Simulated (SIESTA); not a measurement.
Here is a SIESTA 5.4.2 calculation.

The input CuI.fdf:

```
SystemName                      CuI
SystemLabel                     CuI
NumberOfSpecies                 2
NumberOfAtoms                   4
%block ChemicalSpeciesLabel
  1  53 I
  2  29 Cu
%endblock ChemicalSpeciesLabel

LatticeConstant                 1.0 Ang
%block LatticeVectors
     4.3100000000     0.0000000000     0.0000000000
    -2.1550000000     3.7325694903     0.0000000000
     0.0000000000     0.0000000000     7.0900000000
%endblock LatticeVectors
AtomicCoordinatesFormat         Fractional
%block AtomicCoordinatesAndAtomicSpecies
     0.6666666667     0.3333333333     0.8850000000  1  I
     0.3333333333     0.6666666667     0.3850000000  1  I
     0.6666666667     0.3333333333     0.5000000000  2  Cu
     0.3333333333     0.6666666667     0.0000000000  2  Cu
%endblock AtomicCoordinatesAndAtomicSpecies

%block kgrid.MonkhorstPack
    7   0   0  0.0
    0   7   0  0.0
    0   0   4  0.0
%endblock kgrid.MonkhorstPack
XC.Functional                   VDW
XC.Authors                      BH
PAO.BasisSize                   DZP
PAO.EnergyShift                 0.003 Ry
Mesh.Cutoff                     800 Ry
OccupationFunction              FD
ElectronicTemperature           0.05 eV
MaxSCFIterations                120
SCF.MustConverge                false
SCF.Mixer.Method                Pulay
SCF.Mixer.Weight                0.25
SCF.Mixer.History               8
SCF.DM.Tolerance                5.0e-05
SCF.H.Tolerance                 1.0e-03 eV
WriteForces                     true
Charge.Mulliken                 end
BandLinesScale                  ReciprocalLatticeVectors
%block BandLines
    1    0.000000   0.000000   0.000000  \Gamma
   11    0.500000   0.000000   0.000000  M
    7    0.333333   0.333333   0.000000  K
   13    0.000000   0.000000   0.000000  \Gamma
    6    0.000000   0.000000   0.500000  A
   11    0.500000   0.000000   0.500000  L
    7    0.333333   0.333333   0.500000  H
   13    0.000000   0.000000   0.500000  A
    1    0.500000   0.000000   0.500000  L
    6    0.500000   0.000000   0.000000  M
    1    0.333333   0.333333   0.000000  K
    6    0.333333   0.333333   0.500000  H
%endblock BandLines
%block PAO.Basis
  Cu 5
  n=3 0 2
    2.369 0.000
  n=4 0 2
    7.297 0.000
  n=3 1 2
    2.657 0.000
  n=4 1 1
    7.297
  n=3 2 2
    4.908 0.000
%endblock PAO.Basis
```

Potentials or basis: PseudoDojo 0.4 standard (PBE files), DZP (energy shift 0.003 Ry; two zetas on semicore shells).

Command:

```sh
$ siesta < CuI.fdf > CuI.out 2>&1
```

Estimate the largest force.

0.225 eV/Å.

What does it give for the band gap on the k mesh?

1.61 eV, direct.

Forces on the atoms (eV/Å):
```
I    0.000  0.000 -0.225
I    0.000  0.000 -0.225
Cu   0.000  0.000  0.224
Cu   0.000  0.000  0.224
```

Caveat: the potentials were made for another functional, which shifts forces and pressure; spin-orbit coupling is left out, which moves the levels of the heavy elements; the basis of atomic orbitals isn't converged, which shifts pressures, moduli and gaps.

Cost: the vdW-DF-cx band structure behind this (4 atoms in its input) took 82 s of wall time on one thread of AMD EPYC 9R45 (Zen 5). The host was shared with other jobs.
